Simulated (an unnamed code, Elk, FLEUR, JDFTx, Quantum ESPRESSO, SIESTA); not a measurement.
**One calculation of AlN, 7 ways**

```xyz
2
Lattice="0.0000 2.1840 2.1840 2.1840 0.0000 2.1840 2.1840 2.1840 0.0000" Properties=species:S:1:pos:R:3 pbc="T T T"
Al    0.0000    0.0000    0.0000
N     1.0920    1.0920    1.0920
```

Measurements of this composition are mostly on another form, of space group No. 186.

Alike in all runs: task equation of state; functional LDA; k mesh 10 × 10 × 10; occupations fermi-dirac, width 0.05 eV; no spin polarisation; no spin-orbit coupling. LDA stands for any of its common fits.

| program and potentials | plane-wave cutoff (eV) | notes | equilibrium volume (Å³/atom) | bulk modulus (GPa) |
| --- | --- | --- | --- | --- |
| Elk, all-electron APW+lo, large basis | - | - | 10.24 | 210.4 |
| Quantum ESPRESSO, PseudoDojo 0.4.1 SR LDA standard | 1143 | - | 10.17 | 210.1 |
| JDFTx, PseudoDojo-SR-LDA-0.4.1-standard with smoothed tails | 1143 | - | 10.17 | 210.0 |
| SIESTA, files PseudoDojo sr-lda-0.4.1-standard, DZP (energy shift 0.003 Ry) | - | atomic basis | 10.28 | 205.4 |
| unnamed code, all-electron LAPW, scalar-relativistic | - | - | 10.24 | 210.2 |
| JDFTx, PseudoDojo-SR-LDA-0.4.1-standard | 1143 | - | 10.17 | 210.1 |
| FLEUR, all-electron, FLAPW | - | - | 10.23 | 210.7 |

The equilibrium volume spans 10.17 (Quantum ESPRESSO, PseudoDojo 0.4.1 SR LDA standard) to 10.28 Å³/atom (SIESTA, files PseudoDojo sr-lda-0.4.1-standard, DZP (energy shift 0.003 Ry)), with all-electron results at 10.23 to 10.24. The bulk modulus spans 205.4 (SIESTA, files PseudoDojo sr-lda-0.4.1-standard, DZP (energy shift 0.003 Ry)) to 210.7 GPa (FLEUR, all-electron, FLAPW), with all-electron results at 210.2 to 210.7. Rows in atomic bases carry the error of their basis and grid, which can be large.

Differences between rows come from potentials, basis sets and numerical settings, since the functional is the same but for its coding. Runs on potential files found faulty are left out.

Wall time of the runs with 2 atoms in the input: LDA equation of state in the unnamed code, 62 s on one thread. They ran on various Arm Neoverse and Intel Xeon processors. Time covers all that its run computed. The hosts were shared with other jobs. The unnamed code was a development build. The version of Quantum ESPRESSO was 7.5.
